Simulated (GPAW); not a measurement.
Crystal: CSO.

```
CELL_PARAMETERS angstrom
3.29399 1.90179 2.02352
-3.29399 1.90179 2.02352
0.00000 -3.80357 2.02352
ATOMIC_POSITIONS crystal
S 0.54100 0.54100 0.54100
O 0.99149 0.99149 0.99149
C 0.79770 0.79770 0.79770
```

The cell comes from a database or a generator and needn't be the stable form of this composition.

- Program: GPAW 26.7.0
- Task: single point
- Functional: PBE
- Potentials or basis: GPAW PAW data sets (gpaw-data 1.2.1)
- Cutoff: 800 eV
- Basis: pw
- k mesh: 7 × 7 × 7
- Occupations: fermi-dirac, width 0.05 eV
- Spin: no spin polarisation

On this cell: pressure 0.2 GPa; largest force 0.810 eV/Å; band gap on the k mesh 4.93 eV, indirect (least direct gap 5.06 eV).

The same run follows on a disturbed copy (atoms moved at random, drawn with an rms of 0.05 Å):

```xyz
3
Lattice="3.2940 1.9018 2.0235 -3.2940 1.9018 2.0235 0.0000 -3.8036 2.0235" Properties=species:S:1:pos:R:3 pbc="T T T"
S    -0.0152    0.0030    3.2736
O    -0.0321   -0.0177    6.0385
C    -0.0124    0.0357    4.8713
```

Problem. What does the disturbed cell give?

Solution. The energy moves by +9.0 meV/atom; pressure -1.2 GPa; largest force 1.373 eV/Å; band gap on the k mesh 4.68 eV, indirect (least direct gap 4.82 eV).

Forces in eV/Å, atoms in the order of the input:
```
S    0.043  0.179  1.286
O    0.058  0.203  0.030
C   -0.101 -0.382 -1.315
```

Stress tensor (GPa, compression positive):
```
 0.20 -0.01 -0.01
-0.01  0.17 -0.09
-0.01 -0.09 -4.07
```

Caveats: an odd mesh through Γ misses points on the zone boundary, where band edges often lie.

Cost: of two timed runs behind this (PBE single point; inputs of 3 atoms), the shorter took 29 s of wall time and the longer 6.1 min, on one thread of Arm Neoverse N1 or Intel Xeon 6975P-C (Granite Rapids). The hosts were shared with other jobs, which can slow a run.
